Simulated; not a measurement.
Here is a calculation.

File input.yaml:

```yaml
crystal:
  lattice:
    - [1.5863159867, 0.915859962, 5.1343890851]
    - [-1.5863159867, 0.915859962, 5.1343890851]
    - [0.0, -1.8317199239, 5.1343890851]
  atoms:
    - { symbol: Ta, position: [0.5, 0.5, 0.5] }
    - { symbol: Hf, position: [0.0, 0.0, 0.0] }
    - { symbol: "N", position: [0.749702, 0.749702, 0.749702] }
    - { symbol: "N", position: [0.250298, 0.250298, 0.250298] }
kpoints:
  mp_grid: { grid: [10, 10, 10] }
scf:
  occupations: { method: fermi_dirac, width: 0.05 }
hamiltonian:
  xc: pbesol
  pseudopotentials: { kind: all_electron, lapw: { basis_error: 0.002 } }
output:
  forces: true
  stress: true
relax:
  f_tol: 0.02
  max_steps: 60
  cell: { p_target: 5 }
```

Potentials or basis: all-electron LAPW, scalar-relativistic.

Launch:

```console
$ dft run input.yaml --threads 2 --pin off --max-ram 8192MiB --backend cpu --events-out ev --progress --plain --runs-dir out
```

(1) What does it give for the space group after relaxing (to 0.05 Å)?

(2) Predict the relaxed cell.

(3) Predict the relaxed volume.

## Answers

(1) R-3m (No. 166).

(2) a = 5.384 Å, b = 5.384 Å, c = 5.384 Å, α = 33.76°, β = 33.76°, γ = 33.76°.

(3) 10.74 Å³/atom.

Cost: the PBEsol cell relaxation behind this (4 atoms in its input) took 3.7 min of wall time on 2 threads of Arm Neoverse V2, with a peak memory of 1.1 GiB. The host was shared with other jobs. The program was a development build.
